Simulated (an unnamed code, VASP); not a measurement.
# Two plane-wave programs on YN

The input INCAR:

```
SYSTEM = YN
ALGO = Fast
EDIFF = 1E-7
ENCUT = 520
GGA = PE
ISIF = 2
ISMEAR = 0
LASPH = .TRUE.
LCHARG = .FALSE.
LREAL = .FALSE.
LWAVE = .FALSE.
NBANDS = 15
NELM = 100
PREC = Accurate
SIGMA = 0.02
```

Contents of KPOINTS:

```
k-points
0
G
  10 10 10
  0 0 0
```

Contents of POSCAR:

```
YN
1.0
   -0.1059197200      2.6204803527      2.6204803527
    2.5145606327      0.0000000000      2.5145606327
    2.5145606327      2.5145606327      0.0000000000
Y N
1 1
Direct
   -0.0098114920      0.0032704973      0.0032704973
    0.7598114920      0.7467295027      0.7467295027
```

Input for the unnamed code:

```yaml
crystal:
  lattice:
    - [-0.10591972, 2.6204803527, 2.6204803527]
    - [2.5145606327, 0.0, 2.5145606327]
    - [2.5145606327, 2.5145606327, 0.0]
  atoms:
    - { symbol: "Y", position: [-0.009811492, 0.0032704973, 0.0032704973] }
    - { symbol: "N", position: [0.759811492, 0.7467295027, 0.7467295027] }
basis:
  ecutwfc: 420
kpoints:
  mp_grid: { grid: [10, 10, 10] }
hamiltonian:
  xc: pbe
scf:
  occupations: { method: gaussian, width: 0.02 }
output:
  forces: true
  stress: true
  eigenvalues: true
  populations: true
```

Alike in both runs: task single point; functional PBE; k mesh 10 × 10 × 10; occupations gaussian, width 0.02 eV; no spin polarisation.

```csv
,VASP,unnamed code
version,VASP 6.6.1,unnamed code
potentials or method,"VASP PAW PBE potentials, release 64 (Y_sv, N)","scalar-relativistic, plane waves, PAW"
plane-wave cutoff (eV),520,420
valence electrons in the cell,16,16
```

|  | VASP | unnamed code | unnamed code less VASP |
| --- | --- | --- | --- |
| gap on the k mesh at the Fermi level (eV) | 2.26 | 2.28 | +0.018 |
| least direct gap on the mesh (eV) | 2.32 | 2.33 | +0.003 |
| pressure (GPa) | 12.4 | 12.6 | +0.18 |
| largest component of the traceless stress (GPa) | 5.03 | 5.02 | -0.006 |
| rms of the force components (eV/Å) | 0.647 | 0.646 | -0.0011 |

Atom by atom the forces differ by 0.001 eV/Å (rms over components). With one functional, cell and mesh, what is left measures potentials, basis and numerics.

Caveats: forces of over 1 eV/Å show positions far from the minimum, so gaps and moduli don't describe the material at rest. A k mesh can miss the band edges.

Cost of the runs:

- unnamed code: 11 s of wall time on 1 thread (processor not recorded), started by `dft run input.yaml --threads 1 --pin off --max-ram 1331MiB --backend cpu --events-out ev --progress --plain --runs-dir out`.

Each run was timed once on a shared host, so it is rough. A run may also have computed things that aren't shown. The unnamed code was a development build.
